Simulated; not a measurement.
**Single run: LiVO$_{2}$**

Run with:

```bash
dft run input.yaml --threads 1 --pin off --max-ram 2560MiB --backend cpu --events-out ev --progress --plain --runs-dir out
```

Input:

```yaml
crystal:
  lattice:
    - [2.852068, 0.0, 0.0]
    - [-1.426034, 2.46997, 0.0]
    - [-1.426034, 0.823323, 4.950102]
  atoms:
    - { symbol: V, position: [0.5, 0.5, 0.5] }
    - { symbol: O, position: [0.2418, 0.7582, 0.7254] }
    - { symbol: O, position: [0.7582, 0.2418, 0.2746] }
    - { symbol: Li, position: [0.0, 0.0, 0.0] }
  symmetry: { tolerance: 0.0003 }
kpoints:
  mp_grid: { grid: [7, 7, 7], shift: [0, 0, 0] }
magnetization:
  spin_polarized: false
scf:
  occupations: { method: fermi_dirac }
  mixing: { preconditioner: kerker_dos }
  convergence: { dr2_threshold: 1.0e-09 }
hamiltonian:
  pseudopotentials: { kind: paw }
  xc: pbe
basis:
  ecutwfc: 420
output:
  forces: true
  stress: true
  eigenvalues: true
```

Origin of the cell: a database entry, scaled a little.

The smearing width isn't typed, so it takes its default of 0.1 eV.

Output (shortened):

```
Warning: crystal.lattice misses the space group found at crystal.symmetry.tolerance 3.0e-4 in a digit that the deck types, which is why this is a warning: making the lattice exact moves one o […]
Warning: output.stress: scf.convergence.dr2_threshold = 1e-9 eV is looser than the 4e-10 eV advised for a printed stress (1e-10 eV for each atom of the cell: 4). What an SCF threshold leaves […]
Pseudopotentials: kind: paw
Pseudopotential: V, paw, valence charge 13, recommended cutoff 420 eV (normal), V.paw
Pseudopotential: O, paw, valence charge 6, recommended cutoff 420 eV (normal), O.paw
Pseudopotential: Li, paw, valence charge 3, recommended cutoff 420 eV (normal), Li.paw
Functional definition: PBE
  exchange = pbe_x(kappa = kappa, mu = beta*pi^2/3)
  correlation = pbe_c(beta = beta)
Crystal: 4 atoms, lattice volume = 34.871 Å³
Basis set: ecut = 420 eV, 683 PW (Γ), exchange–correlation on 40×40×72 points (8 copies of the dense FFT grid, shifted against one another)
Bands: 18, of which v1, the nominal top of the filled ones, is band 14 counted from 1 (13 counted from 0)
[… 9 lines left out …]
Initial density: superposition of atomic densities (neutral atoms: chi_scale 0, normalization atom), corrected by the library's trained network
Functional: x = pbe(κ = 0.804, μ = 0.219515), c = pbe(β = 0.066725)
SCF iter   1: F=—  HF=-4255.824745 eV  Δρ=3.11e-3  dr2=1.67e-3
SCF iter   2: F=—  HF=-4255.825264 eV  Δρ=1.56e-3  dr2=5.84e-4
SCF iter   3: F=—  HF=-4255.825468 eV  Δρ=4.77e-4  dr2=1.87e-4
SCF iter   4: F=—  HF=-4255.825470 eV  Δρ=3.12e-4  dr2=6.81e-5
SCF iter   5: F=—  HF=-4255.825396 eV  Δρ=1.59e-4  dr2=2.19e-5
SCF iter   6: F=—  HF=-4255.825392 eV  Δρ=7.97e-5  dr2=3.25e-6
SCF iter   7: F=—  HF=-4255.825384 eV  Δρ=2.42e-5  dr2=2.32e-7
SCF iter   8: F=—  HF=-4255.825393 eV  Δρ=1.12e-5  dr2=3.39e-8
SCF iter   9: F=—  HF=-4255.825393 eV  Δρ=4.61e-6  dr2=5.56e-9
SCF iter  10: F=—  HF=-4255.825393 eV  Δρ=1.84e-6  dr2=1.07e-9
SCF iter  11: F=-4255.825393 eV  HF=-4255.825393 eV  Δρ=4.80e-7  dr2=7.43e-11
SCF 1 converged in 11 iterations: F = -4255.825393 eV  dr2 = 7.43e-11
SCF converged after 11 iterations
Free energy (F): -4255.825393 eV
Harris-Foulkes:  -4255.825393 eV  (|F-HF|=7.37e-11)
Internal energy: -4255.750583 eV  (E = F + TS)
E sigma→0 (E₀):  -4255.787988 eV
Entropy (-TS):   -0.074810 eV (-18.702 meV/atom)
Fermi energy:    12.132504 eV
--- Per-component energies (eV) ---
  E_band       = -270.544816
  E_kinetic    = 712.345872
  E_local      = -2095.448264  (includes V_loc(G=0)·N_el)
  E_nonlocal   = 16.380324
  E_hartree    = 873.364258
  E_xc         = -290.400314
  E_vxc        = -369.812057  (∫ρ·V_xc dr)
  E_paw        = -1449.465498  (= ΣΔE_a)
  E_vpaw       = -280.744445  (= ΣTr[D̂ρ^β])
  E_aug_tail   = 0.005205  (compensation charges beyond the density's cutoff)
  E_ewald      = -2022.532165
  E_smearing   = -0.074810  (= −TS)
  Σ components = -4255.825393   (vs F -4255.825393, Δ=0.00e0)
--- Forces (eV/Å), atoms counted from 1 ---
  atom   1  V      0.000000     0.000000     0.000000
  atom   2  O     -0.000000    -0.000000     1.283906
  atom   3  O      0.000000     0.000000    -1.283906
  atom   4  Li     0.000000     0.000000     0.000000
  max |Σ_I F_I| component: 2.22e-16 eV/Å
--- Stress (GPa, compression-positive) ---
        0.260075      -0.000000       0.000000
        0.000000       0.260075      -0.000000
        0.000000      -0.000000       8.838044
  P = ⅓ Tr σ = 3.1194 GPa (31.194 kbar)
```

Caveats: no spin polarisation, so a magnetic state may lie lower; the SCF threshold is looser than advised for a stress; the k mesh is coarse if the cell is a metal.

Time: 1.9 s of wall time on 1 CPU thread(s) of a shared host, from the program's own first density.
